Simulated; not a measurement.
# CuPd: pressure against volume per atom

Density functional energy, stress (positive in compression), forces and moments (in spheres) of a cell at fixed atoms, energy at zero smearing over the elements' standard crystals or gases in the same functional; plane waves with PAW datasets, Gamma-centred k mesh. The results are calculated, by an electronic-structure code.

Cell of the first row (space group Pm-3m, No. 221):
```
CuPd
1.0
      2.8075     0.0000     0.0000
      0.0000     2.8075     0.0000
      0.0000     0.0000     2.8075
Cu Pd
1 1
Direct
  0.00000 0.00000 0.00000
  0.50000 0.50000 0.50000
```

Settings of every row: functional LDA; dispersion none; spin none; wave cutoff 520 eV; k mesh 16x16x16; occupations gaussian; smearing width 0.15 eV.

| row | volume per atom (Å³) | pressure (GPa) |
| --- | --- | --- |
| 1 | 11.065 | 36.61 |
| 2 | 12.07 | 9.34 |
| 3 | 12.573 | -0.03 |
| 4 | 13.076 | ? |
| 5 | 13.579 | -13.02 |

Question: what pressure should row 4 give?

Worked fit of pressure. Take u = (V_r/V)^(2/3) − 1 with V_r = 12.322 Å³ an atom, which is twice the finite (Eulerian) strain; such expansions in the strain, on which the Birch-Murnaghan equation of state is built, carry the rest volume and the bulk modulus. The shown rows have u = 0.07437, 0.01387, -0.01335, -0.06271. Least squares give pressure = 4.35 + 348.51 × u + 1144.5 × u² GPa; a straight line predicts inner rows, each left out in turn, worse (root mean square 3.5 against 0.14 GPa). The rows lie off it by 0.01, -0.06, 0.07, -0.02 (root mean square 0.047 GPa). The pressure vanishes at u = -0.0130, or V = 12.57 Å³ an atom, and there the bulk modulus at fixed shape and fractions is B = −V dP/dV = (2/3)(1 + u) dP/du = 210 GPa. The withheld row has u = -0.03882, so the fit gives 4.35 + 348.51 × (-0.03882) + 1144.5 × (-0.03882)² = -7.45 GPa.

The calculation gave -7.33 GPa. The fit lies 0.12 GPa (1.6 % of the value, 0.24 % of the column's range) below it; its largest miss of a shown row is 0.07 GPa.

Timing: 5 timed runs behind this (LDA single point; inputs of 2 atoms) took 2.7 to 4.2 s of wall time each (median 2.9 s), on one thread of Intel Xeon 6975P-C (Granite Rapids). Launch command: `dft run input.yaml --threads 1 --pin off --max-ram 2048MiB --backend cpu --events-out ev --progress --plain --runs-dir out`. The hosts were shared with other jobs. The program was a development build.
